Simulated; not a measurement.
# VO2 under changes of volume

One of the cells (12.336 Å³/atom); the others are scaled copies at fixed shape and fractional positions:

```
V O
1.0
     2.51207   -1.53360    0.00000
     2.51207    1.53360    0.00000
    -1.55291    0.00000    4.80323
V O
1 2
Direct
  0.00000 0.00000 0.00000
  0.26167 0.26167 0.79892
  0.73833 0.73833 0.20108
```

The cell comes from a database or a generator and needn't be the stable form of this composition.

| Item | Value |
| --- | --- |
| Program | unnamed code |
| Functional | LDA |
| Potentials or basis | all-electron LAPW, scalar-relativistic |
| Cutoff | 410 eV (chosen from the basis error) |
| Basis error allowed | 0.002 eV/atom |
| k mesh | 10 × 10 × 6 |
| Occupations | fermi-dirac, width 0.05 eV |
| Spin | collinear spin, ferromagnetic start |
| Starting moments | [2.0, 0.0, 0.0] μB |

```csv
volume (Å³/atom),energy over the lowest point (meV/atom),pressure (GPa),largest force (eV/Å)
11.596,0.00,-8.2,0.575
11.843,15.61,-11.9,0.677
12.090,36.70,-15.3,0.876
12.336,62.64,-18.2,1.101
12.583,92.88,-20.9,1.326
12.830,126.94,-23.2,1.542
13.077,?,?,?
```

**Question.** What does the run at 13.077 Å³/atom give?

**Answer.** Energy over the lowest point 164.37 meV/atom; pressure -25.3 GPa; largest force 1.745 eV/Å.

Worked out: A Birch-Murnaghan fit of order 3 (a polynomial in V^(-2/3)) to the other rows has no minimum within the range. It gives 164.29 meV/atom at 13.077 Å³/atom, against the run's 164.37, and -dE/dV = -25.2 GPa, against -25.3.

Energies are extrapolated to zero smearing.

Caveats: forces of over 1 eV/Å show positions far from the minimum, so gaps and moduli don't describe the material at rest (some runs).

Run times: 7 timed runs behind this (LDA single point; inputs of 3 atoms) took 21 to 24 s of wall time each (median 22 s), on 4 threads of Intel Xeon Platinum 8488C (Sapphire Rapids). Launch command: `dft run input.yaml --threads 4 --pin off --max-ram 12288MiB --backend cpu --events-out ev --progress --plain --runs-dir out`. The hosts were shared, so the times are rough. The program was a development build.
